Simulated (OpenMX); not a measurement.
# Be2C (Fm-3m) in OpenMX: equation of state

Aim: energy against volume of Be2C in PBE, for its equilibrium volume and stiffness.

Program: OpenMX 3.8.5. These are calculated values, not measurements. Logs are shortened: lines on timing, memory, paths and dates and some standing lists are left out, and cuts for length are marked.

**1. Starting point**

Symmetry: Fm-3m, No. 225, cubic system. Conventional cell: a = 4.330 Å, b = 4.330 Å, c = 4.330 Å, α = 90.00°, β = 90.00°, γ = 90.00°. C (site symmetry m-3m) is surrounded by 8 Be at 1.87 Å. Be (site symmetry -43m) is surrounded by 4 C at 1.87 Å.

**2. Single point, PBE, 6.63 Å³/atom (volume scaled by 0.98)**

Input file Be2C.dat:

```
System.CurrrentDirectory             ./
System.Name                          Be2C
DATA.PATH                            ./DFT_DATA13
level.of.stdout                      1
level.of.fileout                     0
Species.Number                       2
<Definition.of.Atomic.Species
  C   C6.0-s2p2d1            C_PBE13
  Be  Be7.0-s2p2             Be_PBE13
Definition.of.Atomic.Species>

Atoms.Number                         3
Atoms.SpeciesAndCoordinates.Unit     FRAC
<Atoms.SpeciesAndCoordinates
    1  C     0.0000000000    0.0000000000    0.0000000000   2.000  2.000
    2  Be    0.7500000000    0.7500000000    0.7500000000   1.000  1.000
    3  Be    0.2500000000    0.2500000000    0.2500000000   1.000  1.000
Atoms.SpeciesAndCoordinates>

Atoms.UnitVectors.Unit               Ang
<Atoms.UnitVectors
     0.0000000000    2.1504693608    2.1504693608
     2.1504693608    0.0000000000    2.1504693608
     2.1504693608    2.1504693608    0.0000000000
Atoms.UnitVectors>

scf.XcType                           GGA-PBE
scf.SpinPolarization                 off
scf.ElectronicTemperature            580.226
scf.maxIter                          100
scf.EigenvalueSolver                 band
scf.Kgrid                            11 11 11
scf.Mixing.Type                      rmm-diisk
scf.Init.Mixing.Weight               0.05
scf.Min.Mixing.Weight                0.001
scf.Max.Mixing.Weight                0.3
scf.Mixing.History                   25
scf.Mixing.StartPulay                8
scf.criterion                        1.0e-8
MD.Type                              nomd
scf.Ngrid                            27 27 27
scf.energycutoff                     300.0
```

Potentials or basis: OpenMX 2013 PBE set, C6.0-s2p2d1, Be7.0-s2p2, fixed grid of 27 × 27 × 27 points.

On the command line:

```console
> openmx Be2C.dat -nt 1 > Be2C.std
```

Be2C.out:

```text
Required cutoff energy (Ryd) for 3D-grids = 326.7566
      Used cutoff energy (Ryd) for 3D-grids = 326.7566, 326.7566, 326.7566
  Num. of grids of a-, b-, and c-axes = 27, 27, 27

  Num.Grid1.    27
  Num.Grid2.    27
  Num.Grid3.    27

  Cell_Volume =    134.222795796512 (Bohr^3)
  GridVol     =      0.006819224498 (Bohr^3)
  Cell vectors (bohr) of the grid cell (gtv)
    gtv_a =  0.000000000000,  0.150511031065,  0.150511031065
    gtv_b =  0.150511031065,  0.000000000000,  0.150511031065
    gtv_c =  0.150511031065,  0.150511031065,  0.000000000000
    |gtv_a| =  0.212854741418
    |gtv_b| =  0.212854741418
    |gtv_c| =  0.212854741418

***********************************************************

***********************************************************
                  SCF history at MD= 1
***********************************************************

   SCF=   1  NormRD=  1.000000000000  Uele= -3.907328314850
   SCF=   2  NormRD=  1.017926715115  Uele= -3.920975638348
   SCF=   3  NormRD=  0.978427969253  Uele= -3.926599199542
   SCF=   4  NormRD=  0.535425892779  Uele= -3.992687414698
   SCF=   5  NormRD=  0.338900381906  Uele= -4.011186684134
   SCF=   6  NormRD=  0.229251938645  Uele= -4.013992922596
   SCF=   7  NormRD=  0.158958620889  Uele= -4.012379011683
   SCF=   8  NormRD=  0.111262499253  Uele= -4.009967540197
   SCF=   9  NormRD=  0.002619816292  Uele= -4.001490674259
   SCF=  10  NormRD=  0.000366664202  Uele= -4.001562173425
   SCF=  11  NormRD=  0.000036970662  Uele= -4.001519450508
   SCF=  12  NormRD=  0.000003315193  Uele= -4.001527562015
   SCF=  13  NormRD=  0.000000182322  Uele= -4.001528278904
   SCF=  14  NormRD=  0.000000047075  Uele= -4.001528311936
   SCF=  15  NormRD=  0.000000013891  Uele= -4.001528320041

***********************************************************
        Total energy (Hartree) at MD = 1
***********************************************************

  Uele.         -4.001528320041

  Ukin.          5.913698605027
  UH0.        -250.376072027176
  UH1.           0.021657147252
  Una.          -5.347890179542
  Unl.          -0.494404408931
  Uxc0.         -1.644028938183
  Uxc1.         -1.644028938183
  Ucore.       245.373478801062
  Uhub.          0.000000000000
  Ucs.           0.000000000000
  Uzs.           0.000000000000
  Uzo.           0.000000000000
  Uef.           0.000000000000
  UvdW           0.000000000000
  Utot.         -8.197589938675

  Note:
[... 19 lines left out ...]
  (see also PRB 72, 045121(2005) for the energy contributions)

  Chemical potential (Hartree)      -0.220699310303

***********************************************************
           Eigenvalues (Hartree) of SCF KS-eq.
***********************************************************

   Chemical Potential (Hatree) =  -0.22069931030273
   Number of States            =   7.99999999999996
   Eigenvalues
              Up-spin           Down-spin

   kloop=0
   k1=  -0.45454 k2=  -0.45455 k3=  -0.45454

    1   -0.71689648402521  -0.71689648402521
    2   -0.57913146078001  -0.57913146078001
    3   -0.32772805555388  -0.32772805555388
    4   -0.32772771652470  -0.32772771652470
    5   -0.06916132786103  -0.06916132786103
    6   -0.06916106981626  -0.06916106981626
    7    0.01421619327673   0.01421619327673
    8    0.16989512088486   0.16989512088486
    9    0.34629166326623   0.34629166326623
   10    0.34629310149958   0.34629310149958
   [... 19 higher levels ...]

   kloop=1
   k1=  -0.45454 k2=  -0.45455 k3=  -0.36363

    1   -0.72154247573241  -0.72154247573241
    2   -0.56246619603091  -0.56246619603091
    3   -0.34580325284156  -0.34580325284156
    4   -0.34004286245071  -0.34004286245071
    5   -0.06843288532289  -0.06843288532289
    6   -0.03681830969895  -0.03681830969895
    7    0.02914065840233   0.02914065840233
    8    0.15073357563412   0.15073357563412
    9    0.28198064778914   0.28198064778914
   10    0.36265600259935   0.36265600259935
   [... 19 higher levels ...]

   [... 663 further k-points ...]

   kloop=665
   k1=   0.00000 k2=  -0.00000 k3=   0.00000

    1   -0.82025525460975  -0.82025525460975
    2   -0.25690337364841  -0.25690337364841
    3   -0.25680301377423  -0.25680301377423
    4   -0.25680300327743  -0.25680300327743
    5   -0.11133168734796  -0.11133168734796
    6   -0.11132493978206  -0.11132493978206
    7   -0.11132493271837  -0.11132493271837
    8    0.02952008792757   0.02952008792757
    9    0.30295227796436   0.30295227796436
   10    0.30295228409102   0.30295228409102
   [... 19 higher levels ...]

***********************************************************
                   Mulliken populations
***********************************************************

  Total spin moment (muB)   0.000000000

                    Up spin      Down spin     Sum           Diff
      1    C      2.079542118  2.079542118   4.159084236   0.000000000
      2   Be      0.960228941  0.960228941   1.920457882   0.000000000
      3   Be      0.960228941  0.960228941   1.920457882   0.000000000

 Sum of MulP: up   =     4.00000 down          =     4.00000
              total=     8.00000 ideal(neutral)=     8.00000

  Decomposed Mulliken populations

    1    C          Up spin      Down spin     Sum           Diff
            multiple
  s           0    0.431549571  0.431549571   0.863099142   0.000000000
   sum over m      0.431549571  0.431549571   0.863099142   0.000000000
  s           1   -0.020133998 -0.020133998  -0.040267996   0.000000000
   sum over m     -0.020133998 -0.020133998  -0.040267996   0.000000000
   sum over m+mul  0.411415573  0.411415573   0.822831146   0.000000000
  px          0    0.581124116  0.581124116   1.162248232   0.000000000
  py          0    0.581123782  0.581123782   1.162247564   0.000000000
  pz          0    0.581123732  0.581123732   1.162247464   0.000000000
   sum over m      1.743371630  1.743371630   3.486743260   0.000000000
  px          1   -0.028043661 -0.028043661  -0.056087323   0.000000000
  py          1   -0.028043607 -0.028043607  -0.056087214   0.000000000
  pz          1   -0.028043601 -0.028043601  -0.056087201   0.000000000
   sum over m     -0.084130869 -0.084130869  -0.168261738   0.000000000
   sum over m+mul  1.659240761  1.659240761   3.318481523   0.000000000
  d3z^2-r^2   0    0.002574704  0.002574704   0.005149409   0.000000000
  dx^2-y^2    0    0.002574710  0.002574710   0.005149421   0.000000000
  dxy         0    0.001245457  0.001245457   0.002490913   0.000000000
  dxz         0    0.001245456  0.001245456   0.002490913   0.000000000
  dyz         0    0.001245456  0.001245456   0.002490912   0.000000000
   sum over m      0.008885783  0.008885783   0.017771567   0.000000000
   sum over m+mul  0.008885783  0.008885783   0.017771567   0.000000000

    2   Be          Up spin      Down spin     Sum           Diff
            multiple
  s           0    0.283474542  0.283474542   0.566949083   0.000000000
   sum over m      0.283474542  0.283474542   0.566949083   0.000000000
  s           1    0.010555736  0.010555736   0.021111471   0.000000000
   sum over m      0.010555736  0.010555736   0.021111471   0.000000000
   sum over m+mul  0.294030277  0.294030277   0.588060555   0.000000000
  px          0    0.216125248  0.216125248   0.432250497   0.000000000
  py          0    0.216125255  0.216125255   0.432250509   0.000000000
  pz          0    0.216125254  0.216125254   0.432250509   0.000000000
   sum over m      0.648375757  0.648375757   1.296751515   0.000000000
  px          1    0.005940913  0.005940913   0.011881826   0.000000000
  py          1    0.005941000  0.005941000   0.011882000   0.000000000
  pz          1    0.005940994  0.005940994   0.011881987   0.000000000
   sum over m      0.017822906  0.017822906   0.035645812   0.000000000
   sum over m+mul  0.666198664  0.666198664   1.332397327   0.000000000

    3   Be          Up spin      Down spin     Sum           Diff
            multiple
  s           0    0.283474542  0.283474542   0.566949083   0.000000000
   sum over m      0.283474542  0.283474542   0.566949083   0.000000000
  s           1    0.010555736  0.010555736   0.021111471   0.000000000
   sum over m      0.010555736  0.010555736   0.021111471   0.000000000
   sum over m+mul  0.294030277  0.294030277   0.588060555   0.000000000
  px          0    0.216125248  0.216125248   0.432250497   0.000000000
  py          0    0.216125255  0.216125255   0.432250509   0.000000000
  pz          0    0.216125254  0.216125254   0.432250509   0.000000000
   sum over m      0.648375757  0.648375757   1.296751515   0.000000000
  px          1    0.005940913  0.005940913   0.011881826   0.000000000
  py          1    0.005941000  0.005941000   0.011882000   0.000000000
  pz          1    0.005940994  0.005940994   0.011881987   0.000000000
   sum over m      0.017822906  0.017822906   0.035645812   0.000000000
   sum over m+mul  0.666198664  0.666198664   1.332397327   0.000000000

***********************************************************
       xyz-coordinates (Ang) and forces (Hartree/Bohr)
***********************************************************

<coordinates.forces
  3
    1     C     0.00000   0.00000   0.00000  -0.000000000095 -0.000000000000 -0.000000000000
    2    Be     3.22570   3.22570   3.22570  -0.000023723913 -0.000023711199 -0.000025261949
    3    Be     1.07523   1.07523   1.07523   0.000023724008  0.000023711199  0.000025261949
coordinates.forces>

***********************************************************
       Fractional coordinates of the final structure
***********************************************************

     1      C     0.00000000000000   0.00000000000000   0.00000000000000
     2     Be     0.75000000000000   0.75000000000000   0.75000000000000
     3     Be     0.25000000000000   0.25000000000000   0.25000000000000
```

It took 79 s on 1 thread of Arm Neoverse V2, shared host; peak memory 0.52 GiB.

Results:

* Free energy: -223.0678 eV
* Band gap on the k mesh: 2.00 eV, indirect (least direct gap 3.96 eV)
* Mulliken charges: C -0.16; Be +0.08 e

Caveat: Mulliken charges move with the basis; an odd mesh through Γ misses points on the zone boundary, where band edges often lie; the basis of atomic orbitals isn't converged, which shifts pressures, moduli and gaps.

**3. Single point, PBE, 6.90 Å³/atom (volume scaled by 1.02)**

Changes to Be2C.dat since step 2:

```diff
@@ -21,5 +21,5 @@
 <Atoms.UnitVectors
-     0.0000000000    2.1504693608    2.1504693608
-     2.1504693608    0.0000000000    2.1504693608
-     2.1504693608    2.1504693608    0.0000000000
+     0.0000000000    2.1793381662    2.1793381662
+     2.1793381662    0.0000000000    2.1793381662
+     2.1793381662    2.1793381662    0.0000000000
 Atoms.UnitVectors>
```

Potentials or basis: OpenMX 2013 PBE set, C6.0-s2p2d1, Be7.0-s2p2, fixed grid of 27 × 27 × 27 points.

On the command line:

```console
> openmx Be2C.dat -nt 1 > Be2C.std
```

Be2C.out:

```text
Required cutoff energy (Ryd) for 3D-grids = 318.1571
      Used cutoff energy (Ryd) for 3D-grids = 318.1571, 318.1571, 318.1571
  Num. of grids of a-, b-, and c-axes = 27, 27, 27

  Num.Grid1.    27
  Num.Grid2.    27
  Num.Grid3.    27

  Cell_Volume =    139.701277266061 (Bohr^3)
  GridVol     =      0.007097560192 (Bohr^3)
  Cell vectors (bohr) of the grid cell (gtv)
    gtv_a =  0.000000000000,  0.152531554466,  0.152531554466
    gtv_b =  0.152531554466,  0.000000000000,  0.152531554466
    gtv_c =  0.152531554466,  0.152531554466,  0.000000000000
    |gtv_a| =  0.215712193015
    |gtv_b| =  0.215712193015
    |gtv_c| =  0.215712193015

***********************************************************

***********************************************************
                  SCF history at MD= 1
[... 182 lines left out ...]
   sum over m      0.010149523  0.010149523   0.020299045   0.000000000
   sum over m+mul  0.292820085  0.292820085   0.585640171   0.000000000
  px          0    0.216921843  0.216921843   0.433843687   0.000000000
  py          0    0.216921859  0.216921859   0.433843718   0.000000000
  pz          0    0.216921860  0.216921860   0.433843719   0.000000000
   sum over m      0.650765562  0.650765562   1.301531124   0.000000000
  px          1    0.004285507  0.004285507   0.008571014   0.000000000
  py          1    0.004285593  0.004285593   0.008571185   0.000000000
  pz          1    0.004285596  0.004285596   0.008571192   0.000000000
   sum over m      0.012856695  0.012856695   0.025713391   0.000000000
   sum over m+mul  0.663622257  0.663622257   1.327244515   0.000000000

***********************************************************
       xyz-coordinates (Ang) and forces (Hartree/Bohr)
***********************************************************

<coordinates.forces
  3
    1     C     0.00000   0.00000   0.00000  -0.000000000095 -0.000000000000 -0.000000000000
    2    Be     3.26901   3.26901   3.26901  -0.000023629786 -0.000023615150 -0.000025563321
    3    Be     1.08967   1.08967   1.08967   0.000023629881  0.000023615150  0.000025563321
coordinates.forces>

***********************************************************
       Fractional coordinates of the final structure
***********************************************************

     1      C     0.00000000000000   0.00000000000000   0.00000000000000
     2     Be     0.75000000000000   0.75000000000000   0.75000000000000
     3     Be     0.25000000000000   0.25000000000000   0.25000000000000
```

It took 78 s on 1 thread of Arm Neoverse V2, shared host; peak memory 0.57 GiB.

What came out:

```yaml
Free_energy: -223.0662 eV
Band_gap_on_the_k_mesh: 1.90 eV, indirect (least direct gap 3.88 eV)
Mulliken_charges: C -0.17; Be +0.09 e
```

Caveat: Mulliken charges move with the basis; an odd mesh through Γ misses points on the zone boundary, where band edges often lie; the basis of atomic orbitals isn't converged, which shifts pressures, moduli and gaps.

**4. Single point, PBE, 6.49 Å³/atom (volume scaled by 0.96)**

Changes to Be2C.dat since step 3:

```diff
@@ -21,5 +21,5 @@
 <Atoms.UnitVectors
-     0.0000000000    2.1793381662    2.1793381662
-     2.1793381662    0.0000000000    2.1793381662
-     2.1793381662    2.1793381662    0.0000000000
+     0.0000000000    2.1357396564    2.1357396564
+     2.1357396564    0.0000000000    2.1357396564
+     2.1357396564    2.1357396564    0.0000000000
 Atoms.UnitVectors>
```

On the command line:

```console
> openmx Be2C.dat -nt 1 > Be2C.std
```

Wall time 81 s (1 thread of Arm Neoverse V2, shared host); peak memory 0.57 GiB.

It converged, with:

| Item | Value |
| --- | --- |
| Free energy | -223.0523 eV |
| Band gap on the k mesh | 2.05 eV, indirect (least direct gap 3.99 eV) |
| Mulliken charges | C -0.15; Be +0.08 e |

Caveat: Mulliken charges move with the basis; an odd mesh through Γ misses points on the zone boundary, where band edges often lie; the basis of atomic orbitals isn't converged, which shifts pressures, moduli and gaps.

**5. Single point, PBE, 7.04 Å³/atom (volume scaled by 1.04)**

Changes to Be2C.dat since step 4:

```diff
@@ -21,5 +21,5 @@
 <Atoms.UnitVectors
-     0.0000000000    2.1357396564    2.1357396564
-     2.1357396564    0.0000000000    2.1357396564
-     2.1357396564    2.1357396564    0.0000000000
+     0.0000000000    2.1934901093    2.1934901093
+     2.1934901093    0.0000000000    2.1934901093
+     2.1934901093    2.1934901093    0.0000000000
 Atoms.UnitVectors>
```

On the command line:

```console
> openmx Be2C.dat -nt 1 > Be2C.std
```

Run time: 77 s. Hardware: 1 thread of Arm Neoverse V2, shared host; peak memory 0.56 GiB.

The run converged. Its results:

| Quantity | Value |
| --- | --- |
| Free energy | -223.0512 eV |
| Band gap on the k mesh | 1.86 eV, indirect (least direct gap 3.85 eV) |
| Mulliken charges | C -0.18; Be +0.09 e |

Caveat: Mulliken charges move with the basis; an odd mesh through Γ misses points on the zone boundary, where band edges often lie; the basis of atomic orbitals isn't converged, which shifts pressures, moduli and gaps.

**6. Single point, PBE, 6.36 Å³/atom (volume scaled by 0.94)**

Changes to Be2C.dat since step 5:

```diff
@@ -21,5 +21,5 @@
 <Atoms.UnitVectors
-     0.0000000000    2.1934901093    2.1934901093
-     2.1934901093    0.0000000000    2.1934901093
-     2.1934901093    2.1934901093    0.0000000000
+     0.0000000000    2.1208039254    2.1208039254
+     2.1208039254    0.0000000000    2.1208039254
+     2.1208039254    2.1208039254    0.0000000000
 Atoms.UnitVectors>
```

Potentials or basis: OpenMX 2013 PBE set, C6.0-s2p2d1, Be7.0-s2p2, fixed grid of 27 × 27 × 27 points.

On the command line:

```console
> openmx Be2C.dat -nt 1 > Be2C.std
```

Wall time 83 s (1 thread of Arm Neoverse V2, shared host); peak memory 0.58 GiB.

It converged, with:

* Free energy: -223.0247 eV
* Band gap on the k mesh: 2.09 eV, indirect (least direct gap 4.03 eV)
* Mulliken charges: C -0.14; Be +0.07 e

Caveat: Mulliken charges move with the basis; an odd mesh through Γ misses points on the zone boundary, where band edges often lie; the basis of atomic orbitals isn't converged, which shifts pressures, moduli and gaps.

**7. Single point, PBE, 7.17 Å³/atom (volume scaled by 1.06)**

Changes to Be2C.dat since step 6:

```diff
@@ -21,5 +21,5 @@
 <Atoms.UnitVectors
-     0.0000000000    2.1208039254    2.1208039254
-     2.1208039254    0.0000000000    2.1208039254
-     2.1208039254    2.1208039254    0.0000000000
+     0.0000000000    2.2074617605    2.2074617605
+     2.2074617605    0.0000000000    2.2074617605
+     2.2074617605    2.2074617605    0.0000000000
 Atoms.UnitVectors>
```

On the command line:

```console
> openmx Be2C.dat -nt 1 > Be2C.std
```

It took 79 s on 1 thread of Arm Neoverse V2, shared host; peak memory 0.55 GiB.

Results (log left out):

```yaml
Free_energy: -223.0280 eV
Band_gap_on_the_k_mesh: 1.82 eV, indirect (least direct gap 3.82 eV)
Mulliken_charges: C -0.19; Be +0.09 e
```

Caveat: Mulliken charges move with the basis; an odd mesh through Γ misses points on the zone boundary, where band edges often lie; the basis of atomic orbitals isn't converged, which shifts pressures, moduli and gaps.

**8. Equation of state, PBE**

Potentials or basis: OpenMX 2013 PBE set, C6.0-s2p2d1, Be7.0-s2p2, fixed grid of 27 × 27 × 27 points.

This step only gathers the single runs of the series.

What came out:

```yaml
Equilibrium_volume: 6.75 Å³/atom
Bulk_modulus: 201 GPa
Pressure_derivative_of_the_bulk_modulus: 3.8
```

Energy against volume, from the lowest point:
```
volume (Å³/atom)  energy (meV/atom)
           6.359              15.81
           6.495               6.61
           6.630               1.44
           6.765               0.00
           6.901               1.96
           7.036               6.95
           7.171              14.72
```

Caveat: volumes in these bases differ from converged ones by about 1 %, for some elements by several; the basis of atomic orbitals isn't converged, which shifts pressures, moduli and gaps.
